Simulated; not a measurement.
AlH3O3, one structure, two calculations

Cell: a computed structure from the Materials Project (it need not be an observed phase), atoms as given.

```cif
data_AlH3O3
_symmetry_space_group_name_H-M 'P-1'
_symmetry_Int_Tables_number 2
_cell_length_a 5.1809
_cell_length_b 6.1281
_cell_length_c 7.0993
_cell_angle_alpha 85.054
_cell_angle_beta 85.716
_cell_angle_gamma 81.708
loop_
_atom_site_label
_atom_site_type_symbol
_atom_site_symmetry_multiplicity
_atom_site_Wyckoff_symbol
_atom_site_fract_x
_atom_site_fract_y
_atom_site_fract_z
Al1 Al 2 i 0.5188 0.1661 0.8336
Al3 Al 2 i 0.0012 0.3327 0.6682
H5 H 2 i 0.1644 0.9466 0.7911
H7 H 2 i 0.6320 0.4582 0.3062
H9 H 2 i 0.2770 0.2732 0.3516
H11 H 2 i 0.8198 0.7898 0.9035
H13 H 2 i 0.7334 0.0902 0.5011
H15 H 2 i 0.2272 0.5927 0.9946
O17 O 2 i 0.2397 0.0612 0.7114
O19 O 2 i 0.7150 0.5586 0.2150
O21 O 2 i 0.1477 0.3761 0.4165
O23 O 2 i 0.6408 0.8626 0.9158
O25 O 2 i 0.7276 0.1822 0.6088
O27 O 2 i 0.1969 0.6975 0.0950
```

One atom of each set is listed.

First run. The numbers come from a DFT calculation (PBE, plane waves and PAW, scalar-relativistic, 420 eV cutoff, Γ-centred 5×4×4 k-points, Fermi–Dirac smearing 0.02 eV).

```json
{"site": "Al1", "V_zz (10²¹ V/m²)": "-0.94", "η": "0.45"}
{"site": "Al3", "V_zz (10²¹ V/m²)": "-0.35", "η": "0.15"}
{"site": "H5", "V_zz (10²¹ V/m²)": "4.25", "η": "0.02"}
{"site": "H7", "V_zz (10²¹ V/m²)": "4.13", "η": "0.02"}
{"site": "H9", "V_zz (10²¹ V/m²)": "4.14", "η": "0.05"}
{"site": "H11", "V_zz (10²¹ V/m²)": "4.24", "η": "0.05"}
{"site": "H13", "V_zz (10²¹ V/m²)": "3.42", "η": "0.06"}
{"site": "H15", "V_zz (10²¹ V/m²)": "3.26", "η": "0.05"}
{"site": "O17", "V_zz (10²¹ V/m²)": "12.13", "η": "0.24"}
{"site": "O19", "V_zz (10²¹ V/m²)": "11.77", "η": "0.27"}
{"site": "O21", "V_zz (10²¹ V/m²)": "12.56", "η": "0.62"}
{"site": "O23", "V_zz (10²¹ V/m²)": "12.58", "η": "0.47"}
{"site": "O25", "V_zz (10²¹ V/m²)": "10.92", "η": "0.64"}
{"site": "O27", "V_zz (10²¹ V/m²)": "10.20", "η": "0.58"}
```

Second run. The same atoms and settings, except that the functional is r2SCAN and the cutoff is 500 eV.

(1) What does the second run give?

Results:

(1) 

```csv
site,V_zz,η,change of V_zz
Al1,-0.93,0.46,+0.01
Al3,-0.34,0.17,+0.01
H5,4.18,0.02,-0.07
H7,4.06,0.02,-0.07
H9,4.06,0.05,-0.08
H11,4.16,0.05,-0.08
H13,3.33,0.06,-0.09
H15,3.17,0.05,-0.09
O17,12.67,0.23,+0.54
O19,12.29,0.27,+0.52
O21,12.89,0.59,+0.33
O23,13.03,0.45,+0.45
O25,11.22,0.61,+0.30
O27,10.53,0.56,+0.33
```

The largest change of V_zz is on O17, from 12.13 to 12.67. In per cent, |V_zz| changes by -1 on Al, -3 to -2 on H, +3 to +4 on O (all sites that start above 0.5).

For the second run: At this cell the r2SCAN pressure is -5 GPa, so with r2SCAN the cell would shrink if it were relaxed. The entry's cell may itself be off. The largest force is 0.5 eV/Å, so the atoms aren't at the calculated equilibrium and relaxing them would move these values. With these PAW files V_zz is typically within 2 to 3 % of all-electron values, but misses above 10 % occur on Al.

Cost: of two timed runs behind this (inputs of 28 atoms), the shorter took 71 s of wall time and the longer 2.2 min, on one thread of Intel Xeon Platinum 8259CL (Skylake/Cascade Lake). Launch command: `dft run input.yaml --threads 1 --pin off --max-ram 2560MiB --backend cpu --events-out ev --progress --plain --runs-dir out`. The hosts were shared with other jobs. The program was a development build.
